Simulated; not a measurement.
CaAs2Pd2:

```
CELL_PARAMETERS angstrom
-2.15490 2.15490 5.11336
2.15490 -2.15490 5.11336
2.15490 2.15490 -5.11336
ATOMIC_POSITIONS crystal
Pd 0.25000 0.75000 0.50000
Pd 0.75000 0.25000 0.50000
As 0.62025 0.62025 0.00000
As 0.37975 0.37975 0.00000
Ca 0.00000 0.00000 0.00000
```

The cell is a database's computed one.

Base run:

```yaml
Program: an electronic-structure code
Functional: LDA
Potentials_or_basis: built-in PAW
Cutoff: "420 eV (not typed: the program's choice for these potentials)"
k_mesh: 9 × 9 × 9
Occupations: fermi-dirac, width 0.05 eV
Spin: no spin polarisation
```

Its results: band gap on the k mesh none (metal or under the smearing width); pressure -5.7 GPa; largest force 0.384 eV/Å.

The run is repeated on the same cell with these changes: functional from LDA to r2SCAN; cutoff from 420 eV (not typed: the program's choice for these potentials) to 500 eV (not typed: the program's choice for these potentials). What comes out?

Band gap on the k mesh none (metal or under the smearing width); pressure -0.3 GPa; largest force 0.057 eV/Å.

Caveats: the PAW data sets come from PBE, with cores solved anew for the run's functional, which leaves a small shift of forces and pressure; the density of states is complete only up to the lowest level of the last band computed.

Time and hardware: of two timed runs behind this (inputs of 5 atoms), the shorter took 41 s of wall time and the longer 68 s, on 2 threads of Arm Neoverse V1. Launch command: `dft run input.yaml --threads 2 --pin off --max-ram 5632MiB --backend cpu --events-out ev --progress --plain --runs-dir out`. The hosts were shared, so the times are rough. The program was a development build.
